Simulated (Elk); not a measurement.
A series in volume per atom on AlN

All-electron APW+lo DFT of a crystal at fixed atoms; Kohn-Sham levels at symmetry points; band -1 is the highest filled and +1 the lowest empty one at that point, spin up along a +z start moment, with the sphere and l that carry most of the state. The results are calculated, by Elk 11.2.3 patched.

Cell of the first row (space group Fm-3m, No. 225):
```
CELL_PARAMETERS angstrom
0.00000 1.93760 1.93760
1.93760 0.00000 1.93760
1.93760 1.93760 0.00000
ATOMIC_POSITIONS crystal
Al 0.00000 0.00000 0.00000
N 0.50000 0.50000 0.50000
```

Settings of every row: method all-electron APW+lo; functional PBE; relativity scalar; k mesh 10x10x10; filling fermi-dirac; smearing width 0.0272 eV; radius times cutoff 8; density cutoff 16 1/bohr; wave l max 10; potential l max 7; inner l max 3; radial mesh scale 2; empty states per atom 8; radial step 4; loop limit 120; point nuclei yes; added local orbitals Al d.

Atom:
```csv
element,start moment (sign of the seed field),sphere radius (Å)
Al,0,0.9949
N,0,0.8149
```

Limits: semilocal functionals tend to give too small a gap.

```csv
row,volume per atom (Å³),smallest direct gap on path (eV),band gap (eV)
1,7.275,7.644,5.091
2,7.429,7.304,5.135
3,7.584,6.977,5.175
4,7.662,6.819,5.194
5,7.739,6.663,5.213
6,7.816,6.511,5.19
7,7.894,?,?
8,8.048,6.071,4.895
9,8.203,5.793,4.709
```

Question: what smallest direct gap on path should row 7 give?

Worked fit of smallest direct gap on path. Take t = volume per atom − 7.7, in Å³. The shown rows have t = -0.425, -0.271, -0.116, -0.038, 0.039, 0.116, 0.348, 0.503. Least squares give smallest direct gap on path = 6.7409 − 2.0137 × t + 0.2572 × t² eV; a straight line predicts inner rows, each left out in turn, worse (root mean square 0.018 against 0.0012 eV). The rows lie off it by 0.001, -0.002, -0.001, 0.001, 0.000, 0.000, 0.000, 0.000. The withheld row has t = 0.194, so the fit gives 6.7409 − 2.0137 × (0.194) + 0.2572 × (0.194)² = 6.360 eV.

The calculation gave 6.362 eV. The fit lies 0.002 eV (0.11 % of the column's range) below it; its largest miss of a shown row is 0.002 eV.

The other values of row 7: band gap 5.09 eV.

Run times: 9 timed runs behind this (inputs of 2 atoms) took 17 to 33 s of wall time each (median 27 s), on one thread of Arm Neoverse N1 or Arm Neoverse V2. Launch command: `OMP_NUM_THREADS=1 elk`. The hosts were shared, so the times are rough.
